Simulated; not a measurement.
**ZrSnTe (P4/nmm): how the settings move a single-point run**

Question: which choices in the input matter for ZrSnTe (P4/nmm)?

Computed with an electronic-structure code (reference: DFT PBE, spin-orbit coupling, plane waves, PAW, unless a step's input says otherwise).

2 further runs of the same task are left out: 1 for a known fault of the program, 1 that didn't finish. Runs told in other sessions of the task aren't counted.

**1. The structure to begin with**

The structure is tetragonal, space group P4/nmm (No. 129). Conventional cell: a = 4.105 Å, b = 4.105 Å, c = 8.799 Å, α = 90.00°, β = 90.00°, γ = 90.00°. Sn (site symmetry -4m2) has 4 Sn at 2.90 Å and 4 Zr at 3.10 Å in its first shell of neighbours. Te (site symmetry 4mm) is surrounded by 5 Zr at 3.08 to 3.13 Å. Zr (site symmetry 4mm) is surrounded by 5 Te at 3.08 to 3.13 Å and 4 Sn at 3.10 Å.

Structure file:

```xyz
6
Lattice="4.1045 0.0000 0.0000 0.0000 4.1045 0.0000 0.0000 0.0000 8.7993" Properties=species:S:1:pos:R:3 pbc="T T T"
Sn    0.0000    0.0000    0.0000
Sn    2.0523    2.0523    0.0000
Te    2.0523    0.0000    5.4482
Te    0.0000    2.0523    3.3511
Zr    2.0523    0.0000    2.3226
Zr    0.0000    2.0523    6.4768
```

**2. Reference**

input.yaml reads:

```yaml
crystal:
  lattice:
    - [4.1045145682, 0.0, 0.0]
    - [0.0, 4.1045145682, 0.0]
    - [0.0, 0.0, 8.7993123705]
  atoms:
    - { symbol: Sn, position: [0.0, 0.0, 0.0] }
    - { symbol: Sn, position: [0.5, 0.5, 0.0] }
    - { symbol: Te, position: [0.5, 0.0, 0.6191612644] }
    - { symbol: Te, position: [0.0, 0.5, 0.3808387356] }
    - { symbol: Zr, position: [0.5, 0.0, 0.2639480192] }
    - { symbol: Zr, position: [0.0, 0.5, 0.7360519808] }
basis:
  ecutwfc: 420
  ecutrho_ratio: 4
kpoints:
  mp_grid: { grid: [8, 8, 4] }
  band_path:
    path:
      - [[0.0, 0.0, 0.0], [0.0, 0.5, 0.0], [0.5, 0.5, 0.0], [0.0, 0.0, 0.0], [0.0, 0.0, 0.5], [0.0, 0.5, 0.5], [0.5, 0.5, 0.5], [0.0, 0.0, 0.5]]
      - [[0.0, 0.5, 0.0], [0.0, 0.5, 0.5]]
      - [[0.5, 0.5, 0.0], [0.5, 0.5, 0.5]]
    npoints: 10
hamiltonian:
  xc: pbe
scf:
  occupations: { method: gaussian, width: 0.05 }
  n_extra_bands: 52
output:
  forces: true
  stress: true
  eigenvalues: true
  populations: true
  dos: { projected: true, de: 0.02, nscf_kmesh: { grid: [12, 12, 6] } }
  bader: false
  write_density: true
  write_potential: true
  elf: true
  volumetric_format: npy
magnetization:
  noncollinear: true
  spin_orbit: true
checkpoint:
  read: start.run
  write: ck
  compress: false
  write_wavefunctions: false
  write_every: 100000
```

Launch:

```console
$ dft run input.yaml --threads 4 --pin off --max-ram 7168MiB --backend cpu --events-out ev --progress --plain --runs-dir out
```

The main lines of its log:

```text
[...]
Basis set: ecut = 420 eV, 2917 PW (Γ), exchange–correlation on 60×60×120 points (8 copies of the dense FFT grid, shifted against one another)
[...]
Magnetic group: BNS 129.412 (UNI 1072), of the structure as read, at distance tolerance 5.3e-5 Å
k-points: 45 of 256
[...]
SCF iter   1: F=—  HF=-34391.531097 eV  |F-HF|=—  |Δ(HF+E_count)|=         —  Δρ=6.43e-7  dr2=1.71e-10  dr2_m=0.00e0 (ungated)  ethr=1.99e-7  |M|=0.00e0 ∫|m|=0.00e0 μB  |m|>n=0.0e0 m-floor=0.0e0 τ_xc=0.0e0  β_m=0.30  ⟨swp⟩=7.1  Hψ=24546  notcnv=0  defer=4
[...]
preconditioner: auto → Kerker (q_TF=auto, 2.482 Å⁻¹)  [metal: Δε(μ)=0.013 eV  Ē_g=10.599 eV  σ=0.050 eV  W_gap=0.14  n_scr=38 (ndim 8)  ℏωp=16.1 eV  f_vac=0.000  D(μ)=3.21/eV (n_scr^D=16)]
[...]
SCF iter   2: F=—  HF=-34391.531180 eV  |F-HF|=—  |Δ(HF+E_count)|=   8.29e-5  Δρ=1.86e-7  dr2=3.93e-11  dr2_m=0.00e0 (ungated)  ethr=1.00e-12  |M|=0.00e0 ∫|m|=0.00e0 μB  |m|>n=0.0e0 m-floor=0.0e0 τ_xc=0.0e0  β_m=0.27  ⟨swp⟩=14.3  Hψ=22882  notcnv=0
SCF iter   3: F=-34391.531180 eV  HF=-34391.531180 eV  |F-HF|=1.46e-11  |Δ(HF+E_count)|=  2.18e-11  Δρ=1.49e-7  dr2=3.15e-11  dr2_m=0.00e0 (ungated)  ethr=1.00e-12  |M|=0.00e0 ∫|m|=0.00e0 μB  |m|>n=0.0e0 m-floor=0.0e0 τ_xc=0.0e0  ⟨swp⟩=3.0  Hψ=10000  notcnv=0
[...]
SCF converged after 3 iterations
Magnetization: |M| = 0.0000 μB,  M = (+0.0000, +0.0000, +0.0000) μB
[...]
Free energy (F): -34391.531180 eV
[...]
E sigma→0 (E₀):  -34391.529174 eV
[...]
Fermi energy:    13.326400 eV
[...]
  P = ⅓ Tr σ = -0.0016 GPa (-0.016 kbar)
[...]
```

Wall time 7.3 min (4 threads of Arm Neoverse V2, shared host); peak memory 3.3 GiB.

**3. Changing settings: preconditioner local_kerker**

input.yaml reads:

```yaml
crystal:
  lattice:
    - [4.1045145682, 0.0, 0.0]
    - [0.0, 4.1045145682, 0.0]
    - [0.0, 0.0, 8.7993123705]
  atoms:
    - { symbol: Sn, position: [0.0, 0.0, 0.0] }
    - { symbol: Sn, position: [0.5, 0.5, 0.0] }
    - { symbol: Te, position: [0.5, 0.0, 0.6191612644] }
    - { symbol: Te, position: [0.0, 0.5, 0.3808387356] }
    - { symbol: Zr, position: [0.5, 0.0, 0.2639480192] }
    - { symbol: Zr, position: [0.0, 0.5, 0.7360519808] }
basis:
  ecutwfc: 420
  ecutrho_ratio: 4
kpoints:
  mp_grid: { grid: [8, 8, 4] }
hamiltonian:
  xc: pbe
scf:
  occupations: { method: gaussian, width: 0.05 }
  mixing: { preconditioner: local_kerker }
output:
  forces: true
  stress: true
  write_density: true
  write_potential: true
  elf: true
  volumetric_format: npy
magnetization:
  noncollinear: true
  spin_orbit: true
```

Launch:

```console
$ dft run input.yaml --threads 4 --pin off --max-ram 7168MiB --backend cpu --events-out ev --progress --plain --runs-dir out
```

Log, shortened:

```text
Warning: RAYON_NUM_THREADS=4 ignored (pool sized by the plan → 4); use --threads N
[...]
Pseudopotentials: kind: paw_fr
Pseudopotential: Sn, paw_fr, valence charge 14, recommended cutoff 420 eV (normal), Sn.paw#standard-fr
Pseudopotential: Te, paw_fr, valence charge 16, recommended cutoff 420 eV (normal), Te.paw#standard-fr
Pseudopotential: Zr, paw_fr, valence charge 12, recommended cutoff 420 eV (normal), Zr.paw#standard-fr
Functional definition: PBE
[...]
non-collinear run that drives no moment, with spin-orbit: no starting moment large enough to seed its density (crystal.atoms[].spin), no starting occupations that ask for one, no magnetisation constraint and no magnetic field, so the semilocal B_xc is pinned to zero
Crystal: 6 atoms, lattice volume = 148.242 Å³
Basis set: ecut = 420 eV, 2917 PW (Γ), exchange–correlation on 60×60×120 points (8 copies of the dense FFT grid, shifted against one another)
Bands: 102, of which v1, the nominal top of the filled ones, is band 84 counted from 1 (83 counted from 0)
Symmetry: 16 space group operations + 16 with time reversal
Magnetic group: BNS 129.412 (UNI 1072), of the structure as read, at distance tolerance 5.3e-5 Å
k-points: 45 of 256
Projection manifold: j_resolved (fully-relativistic pseudo-atomic orbitals)
[...]
spin=Noncollinear: local-Kerker preconditioning applied to the charge; magnetization (m_x, m_y, m_z) channels mix plain (no charge-response kernel on spin).
[...]
SCF iter   9: F=-34391.531180 eV  HF=-34391.531180 eV  |F-HF|=6.24e-8  |Δ(HF+E_count)|=   1.33e-7  Δρ=4.66e-6  dr2=7.43e-8  dr2_m=0.00e0 (ungated)  ethr=1.19e-10  |M|=0.00e0 ∫|m|=0.00e0 μB  |m|>n=0.0e0 m-floor=0.0e0 τ_xc=0.0e0  ⟨swp⟩=17.6  Hψ=18997  notcnv=0
[...]
SCF converged after 9 iterations
Magnetization: |M| = 0.0000 μB,  M = (+0.0000, +0.0000, +0.0000) μB
Absolute magnetization: 0.0000 μB (∫|m|)
  site 0: m = (+0.0000, +0.0000, +0.0000) μB, |m| = 0.0000 μB  (R = 1.20 Å)
  site 1: m = (+0.0000, +0.0000, +0.0000) μB, |m| = 0.0000 μB  (R = 1.20 Å)
  site 2: m = (+0.0000, +0.0000, +0.0000) μB, |m| = 0.0000 μB  (R = 1.27 Å)
  site 3: m = (+0.0000, +0.0000, +0.0000) μB, |m| = 0.0000 μB  (R = 1.27 Å)
  site 4: m = (+0.0000, +0.0000, +0.0000) μB, |m| = 0.0000 μB  (R = 1.27 Å)
  site 5: m = (+0.0000, +0.0000, +0.0000) μB, |m| = 0.0000 μB  (R = 1.27 Å)
Free energy (F): -34391.531180 eV
[...]
E sigma→0 (E₀):  -34391.529174 eV
Entropy (-TS):   -0.004012 eV (-0.669 meV/atom)
Fermi energy:    13.326454 eV
[...]
--- Forces (eV/Å), atoms counted from 1 ---
  atom   1  Sn     0.00000000     0.00000000     0.00000000
  atom   2  Sn    -0.00000000     0.00000000    -0.00000000
  atom   3  Te     0.00000000     0.00000000     0.00106544
  atom   4  Te    -0.00000000     0.00000000    -0.00106544
  atom   5  Zr    -0.00000000     0.00000000    -0.00411201
  atom   6  Zr     0.00000000     0.00000000     0.00411201
[...]
--- Stress (GPa, compression-positive) ---
        0.002558      -0.000000      -0.000000
       -0.000000       0.002558      -0.000000
       -0.000000      -0.000000      -0.008673
  P = ⅓ Tr σ = -0.0012 GPa (-0.012 kbar)
--- Band table (eV; the first three rows and the last of 45) ---
[...]
```

Wall time 51 s (4 threads of Arm Neoverse V2, shared host); peak memory 1.9 GiB.

Same state: the changed mixing leaves the energy within 0.5 meV/atom.

**4. Changed: xc lda, hubbard.sites [{species: Zr, l: d, u_eff: 4.0}], hubbard.double_counting fll**

input.yaml reads:

```yaml
crystal:
  lattice:
    - [4.1045145682, 0.0, 0.0]
    - [0.0, 4.1045145682, 0.0]
    - [0.0, 0.0, 8.7993123705]
  atoms:
    - { symbol: Sn, position: [0.0, 0.0, 0.0] }
    - { symbol: Sn, position: [0.5, 0.5, 0.0] }
    - { symbol: Te, position: [0.5, 0.0, 0.6191612644] }
    - { symbol: Te, position: [0.0, 0.5, 0.3808387356] }
    - { symbol: Zr, position: [0.5, 0.0, 0.2639480192] }
    - { symbol: Zr, position: [0.0, 0.5, 0.7360519808] }
basis:
  ecutwfc: 420
  ecutrho_ratio: 4
kpoints:
  mp_grid: { grid: [8, 8, 4] }
hamiltonian:
  xc: lda
  hubbard: { sites: [{ species: Zr, l: d, u_eff: 4.0 }], double_counting: fll }
scf:
  occupations: { method: gaussian, width: 0.05 }
output:
  forces: true
  stress: true
  write_density: true
  write_potential: true
  elf: true
  volumetric_format: npy
magnetization:
  noncollinear: true
  spin_orbit: true
```

Launch:

```console
$ dft run input.yaml --threads 4 --pin off --max-ram 7168MiB --backend cpu --events-out ev --progress --plain --runs-dir out
```

Log, shortened:

```text
Warning: RAYON_NUM_THREADS=4 ignored (pool sized by the plan → 4); use --threads N
Sn: projections on atomic orbitals take those of the free atom [Kr] 4d10 5s2 5p2, of charge +0.00 (hamiltonian.pseudopotentials.projection_atoms); the dataset's partial waves leave at most 1.3e-7 of an orbital's norm unspanned inside its sphere
Te: projections on atomic orbitals take those of the free atom [Kr] 4d10 5s2 5p4, of charge +0.00 (hamiltonian.pseudopotentials.projection_atoms); the dataset's partial waves leave at most 2.3e-7 of an orbital's norm unspanned inside its sphere
Zr: projections on atomic orbitals take those of the free atom [Ar 3d10] 4s2 4p6 4d2 5s2, of charge +0.00 (hamiltonian.pseudopotentials.projection_atoms); the dataset's partial waves leave at most 1.5e-8 of an orbital's norm unspanned inside its sphere
[...]
[... 1 set-up line as earlier in the session ...]
[...]
Fermi energy:    13.300804 eV
[...]
--- Hubbard shell moments (per corrected site; Tr N, ν in electrons; μ in μ_B) ---
  shell 0: Tr N=2.9362  μ_S=(+0.0000, -0.0000, +0.0000)  μ_L=(+0.0000, -0.0000, -0.0000)  μ=(+0.0000, -0.0000, -0.0000)  ν=0.0756 (axis n/a)
  shell 1: Tr N=2.9362  μ_S=(-0.0000, +0.0000, +0.0000)  μ_L=(-0.0000, -0.0000, +0.0000)  μ=(-0.0000, +0.0000, +0.0000)  ν=0.0756 (axis n/a)
--- Forces (eV/Å), atoms counted from 1 ---
  atom   1  Sn     0.00000000     0.00000000     0.00000000
  atom   2  Sn    -0.00000000     0.00000000     0.00000000
  atom   3  Te     0.00000000     0.00000000    -0.01927093
  atom   4  Te    -0.00000000     0.00000000     0.01927093
  atom   5  Zr    -0.00000000     0.00000000    -0.19291240
  atom   6  Zr     0.00000000     0.00000000     0.19291240
[...]
--- Stress (GPa, compression-positive) ---
       -2.569319      -0.000000      -0.000000
       -0.000000      -2.569319      -0.000000
       -0.000000      -0.000000      -3.146604
  P = ⅓ Tr σ = -2.7617 GPa (-27.617 kbar)
--- Band table (eV; the first three rows and the last of 45) ---
[...]
Occupation matrices written to <dir>
```

It took 95 s on 4 threads of Arm Neoverse V2, shared host; peak memory 2.7 GiB.

After a change of functional the difference of the totals has no physical meaning; the pressure goes from 0.0 to -2.8 GPa and the largest force goes from 0.00 to 0.19 eV/Å. The Hubbard U and double counting of the Hubbard term changed too.

**5. Changing settings: xc_grid 3, occupations.method fermi_dirac, occupations.width 0.001**

input.yaml reads:

```yaml
crystal:
  lattice:
    - [4.1045145682, 0.0, 0.0]
    - [0.0, 4.1045145682, 0.0]
    - [0.0, 0.0, 8.7993123705]
  atoms:
    - { symbol: Sn, position: [0.0, 0.0, 0.0] }
    - { symbol: Sn, position: [0.5, 0.5, 0.0] }
    - { symbol: Te, position: [0.5, 0.0, 0.6191612644] }
    - { symbol: Te, position: [0.0, 0.5, 0.3808387356] }
    - { symbol: Zr, position: [0.5, 0.0, 0.2639480192] }
    - { symbol: Zr, position: [0.0, 0.5, 0.7360519808] }
basis:
  ecutwfc: 420
  ecutrho_ratio: 4
  xc_grid: 3
kpoints:
  mp_grid: { grid: [8, 8, 4] }
hamiltonian:
  xc: pbe
scf:
  occupations: { method: fermi_dirac, width: 0.001 }
output:
  forces: true
  stress: true
magnetization:
  noncollinear: true
  spin_orbit: true
```

Launch:

```console
$ dft run input.yaml --threads 4 --pin off --max-ram 7168MiB --backend cpu --events-out ev --progress --plain --runs-dir out
```

Log, shortened:

```text
Warning: RAYON_NUM_THREADS=4 ignored (pool sized by the plan → 4); use --threads N
[...]
[... 5 set-up lines as earlier in the session ...]
[...]
non-collinear run that drives no moment, with spin-orbit: no starting moment large enough to seed its density (crystal.atoms[].spin), no starting occupations that ask for one, no magnetisation constraint and no magnetic field, so the semilocal B_xc is pinned to zero
Crystal: 6 atoms, lattice volume = 148.242 Å³
Basis set: ecut = 420 eV, 2917 PW (Γ), exchange–correlation on 90×90×180 points (27 copies of the dense FFT grid, shifted against one another)
[...]
  site 2: m = (+0.0000, +0.0000, +0.0000) μB, |m| = 0.0000 μB  (R = 1.27 Å)
  site 3: m = (+0.0000, +0.0000, +0.0000) μB, |m| = 0.0000 μB  (R = 1.27 Å)
  site 4: m = (+0.0000, +0.0000, +0.0000) μB, |m| = 0.0000 μB  (R = 1.27 Å)
  site 5: m = (+0.0000, +0.0000, +0.0000) μB, |m| = 0.0000 μB  (R = 1.27 Å)
Free energy (F): -34391.528435 eV
[...]
E sigma→0 (E₀):  -34391.528423 eV
Entropy (-TS):   -0.000024 eV (-0.004 meV/atom)
Fermi energy:    13.338521 eV
[...]
--- Forces (eV/Å), atoms counted from 1 ---
  atom   1  Sn     0.00000000     0.00000000    -0.00000000
  atom   2  Sn    -0.00000000     0.00000000    -0.00000000
  atom   3  Te     0.00000000     0.00000000     0.00212083
  atom   4  Te    -0.00000000     0.00000000    -0.00212083
  atom   5  Zr    -0.00000000     0.00000000    -0.01576238
  atom   6  Zr     0.00000000     0.00000000     0.01576238
[...]
--- Stress (GPa, compression-positive) ---
        0.036812      -0.000000      -0.000000
       -0.000000       0.036812      -0.000000
       -0.000000      -0.000000       0.002204
  P = ⅓ Tr σ = 0.0253 GPa (0.253 kbar)
```

Run time: 31 s. Hardware: 4 threads of Arm Neoverse V2, shared host; peak memory 1.9 GiB.

Changing the numerical grids and smearing hardly moves the energy: +0.1 meV/atom.

**6. A run with other settings**

input.yaml reads:

```yaml
crystal:
  lattice:
    - [4.1045145682, 0.0, 0.0]
    - [0.0, 4.1045145682, 0.0]
    - [0.0, 0.0, 8.7993123705]
  atoms:
    - { symbol: Sn, position: [0.0, 0.0, 0.0] }
    - { symbol: Sn, position: [0.5, 0.5, 0.0] }
    - { symbol: Te, position: [0.5, 0.0, 0.6191612644] }
    - { symbol: Te, position: [0.0, 0.5, 0.3808387356] }
    - { symbol: Zr, position: [0.5, 0.0, 0.2639480192] }
    - { symbol: Zr, position: [0.0, 0.5, 0.7360519808] }
  symmetry: { detect: false }
basis:
  ecutwfc: 420
  ecutrho_ratio: 4
kpoints:
  mp_grid: { grid: [8, 8, 4] }
hamiltonian:
  xc: pbe
scf:
  occupations: { method: gaussian, width: 0.05 }
output:
  forces: true
  stress: true
magnetization:
  noncollinear: true
  spin_orbit: true
```

Launch:

```console
$ dft run input.yaml --threads 4 --pin off --max-ram 7168MiB --backend cpu --events-out ev --progress --plain --runs-dir out
```

Log:

```text
Warning: RAYON_NUM_THREADS=4 ignored (pool sized by the plan → 4); use --threads N
Engine: dft, aarch64-unknown-linux-gnu
[... 5 set-up lines as earlier in the session ...]
  parameter kappa = 0.804
  parameter beta = 0.06672455060314922
  exchange = pbe_x(kappa = kappa, mu = beta*pi^2/3)
  correlation = pbe_c(beta = beta)
non-collinear run that drives no moment, with spin-orbit: no starting moment large enough to seed its density (crystal.atoms[].spin), no starting occupations that ask for one, no magnetisation constraint and no magnetic field, so the semilocal B_xc is pinned to zero
Crystal: 6 atoms, lattice volume = 148.242 Å³
Basis set: ecut = 420 eV, 2917 PW (Γ), exchange–correlation on 60×60×120 points (8 copies of the dense FFT grid, shifted against one another)
Bands: 102, of which v1, the nominal top of the filled ones, is band 84 counted from 1 (83 counted from 0)
Symmetry: 1 space group operations
k-points: 256
Projection manifold: j_resolved (fully-relativistic pseudo-atomic orbitals)
Non-local potential: Sn, projectors of the file, l = 0: 2, l = 1: 4, l = 2: 4, l = 3: 4
Non-local potential: Te, projectors of the file, l = 0: 2, l = 1: 4, l = 2: 4, l = 3: 4
Non-local potential: Zr, projectors of the file, l = 0: 3, l = 1: 4, l = 2: 4, l = 3: 4
PAW form: soft (Blöchl's): semilocal exchange-correlation on the pseudo side does not see the compensation charge
PAW one-centre angular grid: Sn, 590 points (default); XC on 64 Gauss nodes
PAW one-centre angular grid: Te, 590 points (default); XC on 64 Gauss nodes
PAW one-centre angular grid: Zr, 590 points (default); XC on 64 Gauss nodes
Initial density: superposition of atomic densities (chi_scale 0.1, normalization cell, long waves kept (reshape's long-wave potential 0.07 eV rms))
Initial wavefunctions: pseudopotential atomic-orbital guess
Functional: x = pbe(κ = 0.804, μ = 0.2195149727645171), c = pbe(β = 0.06672455060314922)
SCF iter   1: F=—  HF=-34394.045642 eV  |F-HF|=—  |Δ(HF+E_count)|=         —  Δρ=5.35e-2  dr2=1.40e1  dr2_m=3.48e-8 (ungated)  ethr=3.10e-3  |M|=4.01e-4 ∫|m|=8.90e-4 μB  |m|>n=0.0e0 m-floor=0.0e0 τ_xc=0.0e0  β_m=0.30  ⟨swp⟩=7.2  Hψ=124804  notcnv=0  defer=71
preconditioner: auto → Kerker (q_TF=auto, 2.482 Å⁻¹)  [metal: Δε(μ)=0.020 eV  Ē_g=12.803 eV  σ=0.050 eV  W_gap=0.22  n_scr=38 (ndim 8)  ℏωp=21.1 eV  f_vac=0.000  D(μ)=2.45/eV (n_scr^D=16)]
spin=Noncollinear: Kerker preconditioning applied to the charge; magnetization (m_x, m_y, m_z) channels mix plain (no charge-response kernel on spin).
SCF iter   2: F=—  HF=-34392.468078 eV  |F-HF|=—  |Δ(HF+E_count)|=    1.58e0  Δρ=3.11e-2  dr2=5.23e0  dr2_m=2.97e-9 (ungated)  ethr=3.10e-3  |M|=1.19e-5 ∫|m|=1.45e-4 μB  |m|>n=0.0e0 m-floor=0.0e0 τ_xc=0.0e0  β_m=0.47  ⟨swp⟩=2.7  Hψ=33439  notcnv=0  defer=2684
preconditioner: auto → Resta (q_TF=auto, 2.482 Å⁻¹)  ε∞=7.4  [insulator: Δε(μ)=0.058 eV  Ē_g=6.382 eV  σ=0.050 eV  W_gap=0.51  n_scr=38 (ndim 8)  ℏωp=16.1 eV  f_vac=0.000  D(μ)=1.94/eV (n_scr^D=8)  ε∞_Penn≈7.4]
spin=Noncollinear: Resta preconditioning applied to the charge; magnetization (m_x, m_y, m_z) channels mix plain (no charge-response kernel on spin).
Error: SIGTERM received: cancelled by the caller after 2 completed SCF iterations
```

Wall time 93 s (4 threads of Arm Neoverse V2, shared host).

**7. Reading the log**

The run was stopped at its time limit, after 2 SCF iterations. What it printed up to there is unfinished.

The size of the job: 6 atoms, 102 bands, 2 SCF cycles over all loops.

What to do: restart with a longer limit.

**8. Comparison**

```tsv
run	ending	energy change	pressure (GPa)	gap (eV)	force (eV/Å)	cycles	time
reference	converged	0	0.0	0.00	0.00	-	7.3 min
1: preconditioner local_kerker	converged	0.0 meV/atom	0.0	0.00	0.00	9	51 s
2: xc lda, hubbard.sites [{species: Zr, l: d, u_eff: 4.0}], hubbard.double_counting fll	converged	not comparable	-2.8	0.00	0.19	11	95 s
3: xc_grid 3, occupations.method fermi_dirac, occupations.width 0.001	converged	+0.1 meV/atom (σ→0)	0.0	0.00	0.02	10	31 s
4: symmetry.detect false	timeout	-	-	-	-	-	93 s
```

Times don't compare one to one where runs were asked for different outputs or read a saved state (see the inputs); cycles may leave out searches for a lower state.

Residual by cycle in the longest SCF loop of each run; runs are numbered as in the table. The quantity is the density residual dr2, in eV.

```tsv
cycle	reference	run 1	run 2	run 3	run 4
1	1.7e-10	14	5.69	13.9	14
2	3.9e-11	2.8	3.81	1.5	5.23
3	3.2e-11	0.168	0.349	0.211	-
4	-	0.0428	0.0328	0.0244	-
5	-	0.00678	0.0019	0.00154	-
6	-	1.5e-4	4.0e-4	4.5e-4	-
7	-	1.7e-5	1.3e-5	8.3e-5	-
8	-	9.8e-7	2.4e-6	4.1e-6	-
9	-	7.4e-8	6.2e-7	1.1e-7	-
10	-	-	1.8e-7	2.1e-9	-
11	-	-	3.1e-8	-	-
```

What this shows: A changed U is a change of model: its shifts are not errors of convergence. 1 of the 4 altered inputs did not end normally.
